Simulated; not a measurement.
TaRu: convergence with cutoff

Input of the first run (cutoff 80 eV); the others differ in this setting and in those tied to it:

The input input.yaml:

```yaml
crystal:
  lattice:
    - [3.053, 0.0, 0.0]
    - [0.0, 3.053, 0.0]
    - [0.0, 0.0, 3.389]
  atoms:
    - { symbol: Ta, position: [0.501836, 0.508851, 0.484681] }
    - { symbol: Ru, position: [0.001017, -0.006649, -0.003592] }
kpoints:
  mp_grid: { grid: [5, 5, 5] }
scf:
  occupations: { method: fermi_dirac, width: 0.05 }
hamiltonian:
  xc: pbe
  pseudopotentials: { kind: all_electron, lapw: { basis_error: 0.001 } }
output:
  forces: true
  stress: true
  eigenvalues: true
basis:
  ecutwfc: 80
```

Potentials or basis: all-electron LAPW, scalar-relativistic.

Run with:

```bash
$ dft run input.yaml --threads 1 --pin off --max-ram 3072MiB --backend cpu --events-out ev --progress --plain --runs-dir out
```

The cell isn't the ideal one: atoms moved at random, drawn with an rms of 0.05 Å.

Hardware: 1 thread of Intel(R) Xeon(R) Processor @ 2.50GHz (Skylake/Cascade Lake), with other jobs on the host.

**Question.** The values tried are 80 eV, 110 eV, 140 eV, 180 eV, 230 eV, 290 eV, 360 eV, 450 eV, 560 eV, loosest first. From which on does the energy stay within 1 meV/atom of the tightest run that finished?

**Answer.** From 290 eV on.

```
cutoff  energy less the tightest run, at zero smearing (meV/atom)  pressure (GPa)  largest force (eV/Å)  SCF cycles  CPU time (s)  peak memory (GiB)
 80 eV                                                     857.99           14.73                 0.486          13            68               0.37
110 eV                                                     184.24            6.08                 0.531          12            73               0.37
140 eV                                                      48.73            4.26                 0.531          12            74               0.38
180 eV                                                       9.74            3.76                 0.532          11            82                0.4
230 eV                                                       1.43            3.66                 0.534          11            92               0.41
290 eV                                                       0.17            3.64                 0.534          11           100               0.44
360 eV                                                       0.00            3.64                 0.534          11           120               0.47
450 eV                                                       0.00            3.64                 0.534          11           180               0.57
560 eV                                                       0.00            3.64                 0.534          11           230               0.69
```

Against the tightest run, the pressure stays within 0.1 GPa from 230 eV on; the largest force stays within 0.005 eV/Å from 110 eV on. The tightest run that finished is the yardstick and may itself not be fully converged.

Caveat, for the tightest run too: the k mesh is coarse (spacing up to 0.41 Å⁻¹), so the values aren't converged; the k mesh is thin for a metal, which can move the energy by tens of meV per atom. Spin-orbit coupling is left out, which matters for the levels of Ta.
